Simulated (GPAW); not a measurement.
The system is Fe.

```xyz
1
Lattice="-1.4430 1.4430 1.4430 1.4430 -1.4430 1.4430 1.4430 1.4430 -1.4430" Properties=species:S:1:pos:R:3 pbc="T T T"
Fe    0.0000    0.0000    0.0000
```

Base run:

- Program: GPAW 26.7.0
- Functional: PBEsol
- Potentials or basis: PAW data sets generated in the run's folder for this functional
- Cutoff: 600 eV
- Basis: pw
- k mesh: 13 × 13 × 13
- Occupations: fermi-dirac, width 0.05 eV
- Spin: collinear spin, ferromagnetic start
- Starting moments: [3.0] μB
- Hubbard terms: Fe d U = 3 eV

Its results: pressure 6.4 GPa; net moment 2.92 μB per cell; site moments Fe +3.06 μB.

Question: After a change of settings the same cell gave: pressure 33.0 GPa; net moment 3.39 μB per cell; site moments Fe +3.59 μB. Which change was it?
A. hubbard terms from Fe d U = 3 eV to none
B. hubbard terms from Fe d U = 3 eV to Fe d U = 6 eV
C. hubbard terms from Fe d U = 3 eV to Fe d U = 8 eV

Answer: C.

Caveats: the U is typed as a test and isn't derived for this compound; the pressure on the cell as given is tens of GPa (some runs).

Runs at the PBE level aren't shown here.

Wall time of the runs: PBEsol+U band structure (5 runs), 29 to 31 s each; PBEsol band structure, 31 s. They ran on one thread of Arm Neoverse V1. This isn't a like-for-like benchmark. The hosts were shared with other jobs.
